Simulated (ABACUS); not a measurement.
Crystal: InAs.

```xyz
4
Lattice="4.3114 0.0000 0.0000 -2.1557 3.7338 0.0000 0.0000 0.0000 7.0888" Properties=species:S:1:pos:R:3 pbc="T T T"
In    0.0000    2.4892    0.0042
In    2.1557    1.2446    3.5486
As    0.0000    2.4892    2.6577
As    2.1557    1.2446    6.2021
```

Measurements of this composition are mostly on another form, of space group No. 216.

| Quantity | Value |
| --- | --- |
| Program | ABACUS 3.10.1 |
| Task | relaxation of cell and atoms |
| Functional | PBE |
| Potentials or basis | PseudoDojo NC SR 0.5 PBE standard |
| Cutoff | 1143 eV |
| Density cutoff | 4572 eV |
| Basis | plane waves |
| k mesh | 6 × 6 × 3 |
| Occupations | fermi-dirac, width 0.05 eV |
| Spin | no spin polarisation |

At the start: pressure 2.1 GPa; volume 28.53 Å³/atom.

Question: How do energy, volume and symmetry change on relaxing?

Answer: Over 17 steps the energy falls by 7.1 meV/atom and the volume is 29.68 Å³/atom (+4.0 %); space group P6_3mc (No. 186, to 0.05 Å).

The path:
| step | energy change (eV) | largest force (eV/Å) | pressure (GPa) | volume (Å³) |
| --- | --- | --- | --- | --- |
| 1 | 0.0000 | 0.0204 | 2.06 | 114.11 |
| 2 | -0.0039 | 0.0166 | 1.90 | 114.43 |
| 3 | -0.0106 | 0.0094 | 1.60 | 115.04 |
| 4 | -0.0182 | 0.0004 | 1.19 | 115.90 |
| 5 | -0.0245 | 0.0091 | 0.71 | 116.96 |
| 6 | -0.0279 | 0.0132 | 0.20 | 118.14 |
| 7 | -0.0277 | 0.0088 | -0.29 | 119.35 |
| 8 | -0.0277 | 0.0085 | -0.29 | 119.34 |
| 9 | -0.0277 | 0.0079 | -0.28 | 119.32 |
| 10 | -0.0278 | 0.0070 | -0.26 | 119.28 |
| 11 | -0.0279 | 0.0059 | -0.24 | 119.24 |
| 12 | -0.0279 | 0.0045 | -0.22 | 119.18 |
| 13 | -0.0280 | 0.0031 | -0.19 | 119.11 |
| 14 | -0.0281 | 0.0016 | -0.17 | 119.04 |
| 15 | -0.0282 | 0.0000 | -0.13 | 118.95 |
| 16 | -0.0283 | 0.0014 | -0.09 | 118.85 |
| 17 | -0.0283 | 0.0026 | -0.04 | 118.72 |

Final structure:
```
CELL_PARAMETERS angstrom
4.36879 0.00000 0.00000
-2.18440 3.78349 0.00000
0.00000 0.00000 7.18259
ATOMIC_POSITIONS crystal
In 0.33333 0.66667 0.00064
In 0.66667 0.33333 0.50064
As 0.33333 0.66667 0.37486
As 0.66667 0.33333 0.87486
```

Cost: the PBE cell relaxation behind this (4 atoms in its input) took 6.4 min of wall time on 4 MPI ranks of Intel Xeon Platinum 8488C (Sapphire Rapids). The host was shared with other jobs, which can slow a run.
